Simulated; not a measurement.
# SiC with Mn replacing Si: what each run costs

SiC with Mn replacing Si, cell charge -2. Cell: 48 atoms, space group P3m1, a = 6.190 Å, b = 6.190 Å, c = 15.170 Å, α = 90.00°, β = 90.00°, γ = 120.00°.

All runs are DFT with the program on 4 threads of Intel Xeon 6975P-C (Granite Rapids) (x86_64; 16 cores open to the job, memory cap 10.0 GiB, no GPU), a shared host.

Q: Rank the runs by wall time, shortest first.
A. single point at relaxed positions, PBE+U, collinear spin, 420 eV, 4×4×2 k-points, smearing 0.01 eV
B. single point at relaxed positions, r2SCAN, collinear spin, 500 eV, 4×4×2 k-points, smearing 0.01 eV
C. relaxation of the ions, PBE, collinear spin, 420 eV, 4×4×2 k-points, smearing 0.01 eV

A: A (1.9 min, 3.8 GiB), B (2.8 min, 4.8 GiB), C (4.6 min, 3.8 GiB).
